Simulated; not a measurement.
## LaMgNi4: what a change of kpoints.mp_grid.kspacing, scf.max_iter does

All numbers are calculated (PBE, no spin polarisation, no spin-orbit coupling; PAW set soft_2, 420 eV, k-mesh 8×8×8), not measured. These are the settings of the reference run.

Cell:

```yaml
crystal:
  lattice:
    - [0.00000, 3.57265, 3.57265]
    - [3.57265, 0.00000, 3.57265]
    - [3.57265, 3.57265, 0.00000]
  atoms:
    - { symbol: La, position: [0.00000, 0.00000, 0.00000] }
    - { symbol: Mg, position: [0.75000, 0.75000, 0.75000] }
    - { symbol: Ni, position: [0.37674, 0.86978, 0.37674] }
    - { symbol: Ni, position: [0.37674, 0.37674, 0.37674] }
    - { symbol: Ni, position: [0.37674, 0.37674, 0.86978] }
    - { symbol: Ni, position: [0.86978, 0.37674, 0.37674] }
```

The reference run of this cell is solved again as a single point with these keys changed:

| key | reference run | changed run |
| --- | --- | --- |
| kpoints.mp_grid.kspacing | not typed | 0.3 |
| scf.max_iter | not typed | 50 |

How does the changed run end?

It is refused before the calculation starts. Message: Error: invalid value for `kpoints.mp_grid.kspacing`: mutually exclusive with `grid` — set one or the other
